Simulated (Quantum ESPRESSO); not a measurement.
## LuCd under changes of volume

One of the cells (24.134 Å³/atom); the others are scaled copies at fixed shape and fractional positions:

```
Lu Cd
1.0
     3.64099    0.00000    0.00000
     0.00000    3.64099    0.00000
     0.00000    0.00000    3.64099
Lu Cd
1 1
Cartesian
  1.8205 1.8205 1.8205
  0.0000 0.0000 0.0000
```

The cell comes from a database or a generator and needn't be the stable form of this composition.

| Quantity | Value |
| --- | --- |
| Program | Quantum ESPRESSO 7.5 |
| Functional | PBE |
| Potentials or basis | SSSP 1.3 efficiency PBE |
| Cutoff | 816 eV |
| Density cutoff | 6531 eV |
| k mesh | 7 × 7 × 7 |
| Occupations | fermi-dirac, width 0.05 eV |
| Spin | no spin polarisation |

| volume (Å³/atom) | energy over the lowest point (meV/atom) | pressure (GPa) |
| --- | --- | --- |
| 22.686 | 38.37 | 6.5 |
| 23.169 | 21.47 | 4.6 |
| 23.651 | 9.80 | 3.0 |
| 24.134 | 2.81 | 1.4 |
| 24.617 | 0.00 | 0.2 |
| 25.099 | 1.00 | -1.0 |
| 25.582 | ? | ? |

Task: What does the run at 25.582 Å³/atom give?

Result: Energy over the lowest point 5.36 meV/atom; pressure -2.2 GPa.

Worked out: A Birch-Murnaghan fit of order 3 (a polynomial in V^(-2/3)) to the other rows has its minimum at 24.72 Å³/atom with B0 = V·E''(V) = 63 GPa and B' = 4.4. It gives 5.40 meV/atom at 25.582 Å³/atom, against the run's 5.36, and -dE/dV = -2.0 GPa, against -2.2.

Energies are extrapolated to zero smearing.

Time and hardware: 7 timed runs behind this (PBE single point; inputs of 2 atoms) took 47 to 54 s of wall time each (median 51 s), on one thread of Arm Neoverse V2. Launch command: `OMP_NUM_THREADS=1 pw.x -in pw.in > pw.out`. The hosts were shared with other jobs.
